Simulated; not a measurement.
Input and command of a calculation (plane waves; scalar-relativistic PAW potentials unless the input names others):

```yaml
crystal:
  lattice:
    - [4.1371260851, 0.0, 0.0]
    - [-2.0685630426, 3.5828562883, 0.0]
    - [0.0, 0.0, 5.621611563]
  atoms:
    - { symbol: Sn, position: [0.0, 0.0, 0.0] }
    - { symbol: Se, position: [0.3333333333, 0.6666666667, 0.2412719747] }
    - { symbol: Se, position: [0.6666666667, 0.3333333333, 0.7587280253] }
basis:
  ecutwfc: 500
kpoints:
  mp_grid: { grid: [12, 12, 6] }
hamiltonian:
  xc: r2scan
scf:
  occupations: { method: fermi_dirac, width: 0.3 }
  n_extra_bands: 0
  max_iter: 100
output:
  forces: true
  eigenvalues: true
  stress: true
```

```bash
dft run input.yaml --threads 1 --pin off --max-ram 2560MiB --backend cpu --events-out ev --progress --plain --runs-dir out
```

**Question.** What is wrong with this input?

**Answer.** The program refuses it, because of too few bands (scf.n_extra_bands: not typed → 0). Also changed, but not at fault: scf.occupations: {"method": "gaussian", "width": 0.05} → {"method": "fermi_dirac", "width": 0.3}. With the sound run's settings it is accepted.

Abridged log:
```
Error: inconsistent input (scf.n_extra_bands, scf.occupations.method): n_bands = 23 leaves no empty band above the 23 bands per channel that the deck's 46 electrons occupy, and the occupations search for the Fermi level (a smearing at a finite width, or tetrahedra): a level found among occupied bands alone can fill a metal as an insulator; raise scf.n_extra_bands until at least 24 bands are solved (omitted, it auto-derives to 31) (see scf.n_extra_bands in the input reference)
```